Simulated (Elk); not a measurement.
# Core levels of O

```
O
1.0
     2.70150   -1.71450    0.00000
     2.70150    1.71450    0.00000
    -1.96499    0.00000    3.74799
O
2
Direct
  0.06400 0.06400 0.15300
  0.93600 0.93600 0.84700
```

Atoms are numbered in the order listed.

The conventional cell has a = 5.403 Å, b = 3.429 Å, c = 4.232 Å, α = 90.00°, β = 117.67°, γ = 90.00°. O (atom 1) is surrounded by 1 O at 1.15 Å.

The geometry is COD entry 1528336, unchecked; take it as a test cell.

Solid oxygen carries moments on its molecules; these runs leave spin out.

All numbers below come from DFT, PBE, all-electron APW+lo, Dirac cores, scalar-relativistic bands in Elk 11.2.3 with local patches.

Sampling and basis: a Γ-centred 9×9×6 k mesh, Fermi–Dirac smearing of 0.0272 eV, R·Kmax = 8 on the mean sphere radius, lmax = 10, no spin polarisation; no run of a second program bears this one out, and levels, gaps and moments can depend on Elk's basis and start.

Levels are Kohn–Sham eigenvalues in eV below the Fermi level. Cores are solved by the Dirac equation on point nuclei, without Breit or QED terms; the bands are scalar-relativistic. These are initial-state values: measured binding energies are usually larger (except deep s levels of the heaviest atoms), while splittings and shifts carry over better.

O1 (sphere radius 0.97 bohr, 4.62 e inside): 1s 509.40

The Elk run behind this (2 atoms in its input) took 40 min of wall time on one thread of AMD EPYC 9R45 (Zen 5). Command: `OMP_NUM_THREADS=1 elk`. The host was shared with other jobs.
